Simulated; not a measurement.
# Ta3Si: one candidate structure

Aim: relax Ta3Si from this start, structure listed in a database for this formula (P4_2/n, No. 86), and see where it ends.

Method: DFT PBE, scalar-relativistic, plane waves, PAW.

## (1) The structure to begin with

Symmetry: P4_2/n, No. 86, tetragonal system. The conventional cell has a = 10.174 Å, b = 10.174 Å, c = 5.196 Å, α = 90.00°, β = 90.00°, γ = 90.00°. Around Ta (site symmetry 1) lie 4 Si at 2.58 to 2.70 Å and 8 Ta at 2.87 to 3.16 Å. Around Ta (site symmetry 1) lie 2 Si at 2.59 to 2.64 Å and 12 Ta at 2.69 to 3.22 Å. Ta (site symmetry 1) has 3 Si at 2.57 to 2.82 Å and 10 Ta at 2.86 to 3.20 Å as nearest neighbours. Around Si (site symmetry 1) lie 9 Ta at 2.57 to 2.82 Å.

As a file:

```cif
data_structure
_symmetry_space_group_name_H-M 'P 1'
_symmetry_Int_Tables_number 1
_cell_length_a 10.1744
_cell_length_b 10.1744
_cell_length_c 5.1960
_cell_angle_alpha 90.000
_cell_angle_beta 90.000
_cell_angle_gamma 90.000
_cell_volume 537.88
loop_
_atom_site_label
_atom_site_type_symbol
_atom_site_fract_x
_atom_site_fract_y
_atom_site_fract_z
_atom_site_occupancy
Ta1 Ta 0.64602 0.51862 0.27416 1
Ta2 Ta 0.08597 0.39953 0.03127 1
Ta3 Ta 0.81292 0.71361 0.51447 1
Ta4 Ta 0.58597 0.89953 0.46873 1
Ta5 Ta 0.01862 0.85398 0.77416 1
Ta6 Ta 0.14602 0.01862 0.22584 1
Ta7 Ta 0.68708 0.78639 0.98553 1
Ta8 Ta 0.18708 0.28639 0.51447 1
Ta9 Ta 0.21361 0.68708 0.01447 1
Ta10 Ta 0.89953 0.41403 0.53127 1
Ta11 Ta 0.28639 0.81292 0.48553 1
Ta12 Ta 0.51862 0.35398 0.72584 1
Ta13 Ta 0.48138 0.64602 0.72584 1
Ta14 Ta 0.98138 0.14602 0.77416 1
Ta15 Ta 0.31292 0.21361 0.98553 1
Ta16 Ta 0.39953 0.91403 0.96873 1
Ta17 Ta 0.78639 0.31292 0.01447 1
Ta18 Ta 0.91403 0.60047 0.03127 1
Ta19 Ta 0.60047 0.08597 0.96873 1
Ta20 Ta 0.41403 0.10047 0.46873 1
Ta21 Ta 0.85398 0.98138 0.22584 1
Ta22 Ta 0.71361 0.18708 0.48553 1
Ta23 Ta 0.35398 0.48138 0.27416 1
Ta24 Ta 0.10047 0.58597 0.53127 1
Si1 Si 0.79497 0.96978 0.71924 1
Si2 Si 0.96978 0.20503 0.28076 1
Si3 Si 0.03022 0.79497 0.28076 1
Si4 Si 0.29497 0.46978 0.78076 1
Si5 Si 0.53022 0.29497 0.21924 1
Si6 Si 0.20503 0.03022 0.71924 1
Si7 Si 0.46978 0.70503 0.21924 1
Si8 Si 0.70503 0.53022 0.78076 1
```

(A quick probe on a coarse mesh, which set the mesh and smearing, is not shown.)

## (3) Full relaxation

input.yaml

```yaml
crystal:
  lattice:
    - [10.1743892401, 0.0, 0.0]
    - [0.0, 10.1743892401, 0.0]
    - [0.0, 0.0, 5.19595151]
  atoms:
    - { symbol: Ta, position: [0.64602046, 0.5186161, 0.27416167] }
    - { symbol: Ta, position: [0.08596587, 0.39953393, 0.03127079] }
    - { symbol: Ta, position: [0.81292215, 0.71360889, 0.51447498] }
    - { symbol: Ta, position: [0.58596587, 0.89953393, 0.46872921] }
    - { symbol: Ta, position: [0.0186161, 0.85397954, 0.77416167] }
    - { symbol: Ta, position: [0.14602046, 0.0186161, 0.22583833] }
    - { symbol: Ta, position: [0.68707785, 0.78639111, 0.98552502] }
    - { symbol: Ta, position: [0.18707785, 0.28639111, 0.51447498] }
    - { symbol: Ta, position: [0.21360889, 0.68707785, 0.01447498] }
    - { symbol: Ta, position: [0.89953393, 0.41403413, 0.53127079] }
    - { symbol: Ta, position: [0.28639111, 0.81292215, 0.48552502] }
    - { symbol: Ta, position: [0.5186161, 0.35397954, 0.72583833] }
    - { symbol: Ta, position: [0.4813839, 0.64602046, 0.72583833] }
    - { symbol: Ta, position: [0.9813839, 0.14602046, 0.77416167] }
    - { symbol: Ta, position: [0.31292215, 0.21360889, 0.98552502] }
    - { symbol: Ta, position: [0.39953393, 0.91403413, 0.96872921] }
    - { symbol: Ta, position: [0.78639111, 0.31292215, 0.01447498] }
    - { symbol: Ta, position: [0.91403413, 0.60046607, 0.03127079] }
    - { symbol: Ta, position: [0.60046607, 0.08596587, 0.96872921] }
    - { symbol: Ta, position: [0.41403413, 0.10046607, 0.46872921] }
    - { symbol: Ta, position: [0.85397954, 0.9813839, 0.22583833] }
    - { symbol: Ta, position: [0.71360889, 0.18707785, 0.48552502] }
    - { symbol: Ta, position: [0.35397954, 0.4813839, 0.27416167] }
    - { symbol: Ta, position: [0.10046607, 0.58596587, 0.53127079] }
    - { symbol: Si, position: [0.7949747, 0.96978414, 0.71923901] }
    - { symbol: Si, position: [0.96978414, 0.2050253, 0.28076099] }
    - { symbol: Si, position: [0.03021586, 0.7949747, 0.28076099] }
    - { symbol: Si, position: [0.2949747, 0.46978414, 0.78076099] }
    - { symbol: Si, position: [0.53021586, 0.2949747, 0.21923901] }
    - { symbol: Si, position: [0.2050253, 0.03021586, 0.71923901] }
    - { symbol: Si, position: [0.46978414, 0.7050253, 0.21923901] }
    - { symbol: Si, position: [0.7050253, 0.53021586, 0.78076099] }
basis:
  ecutwfc: 420
kpoints:
  mp_grid: { grid: [4, 4, 8] }
hamiltonian:
  xc: pbe
scf:
  occupations: { method: gaussian, width: 0.1 }
output:
  forces: true
  stress: true
  eigenvalues: true
  write_density: true
  write_potential: true
  elf: true
  volumetric_format: npy
relax:
  adjacent_minimum: "off"
  f_tol: 0.01
  max_steps: 80
  cell: { stress_tol: 0.05 }
```

Run with:

```bash
dft run input.yaml --threads 4 --pin off --max-ram 10240MiB --backend cpu --events-out ev --progress --plain --runs-dir out
```

What does the calculation give?

As calculated:

Formation energies count from the elements, computed with the same settings in runs not shown here.

```
                          quantity                                                                        value
                              cell  a = 10.218 Å, b = 10.218 Å, c = 5.211 Å, α = 90.00°, β = 90.00°, γ = 90.00°
                       space group                                                              P4_2/n (No. 86)
                            volume                                                                17.00 Å³/atom
                   gap on the mesh                                                                 none (metal)
formation energy from the elements                                                               -0.444 eV/atom
```

In words: The space group stayed P4_2/n, and from the first guess the volume went from 16.81 to 17.00 Å³/atom. With -0.44 eV/atom it lies under the elements, which doesn't yet make it stable against other compounds of them. The runs treat Ta without spin-orbit coupling.

Wall time of the runs with 32 atoms in the input: PBE single point, 11 s; PBE cell relaxation, 5.4 min. They ran on 4 threads of Intel Xeon 6975P-C (Granite Rapids). This isn't a like-for-like benchmark. The hosts were shared with other jobs. The program was a development build.
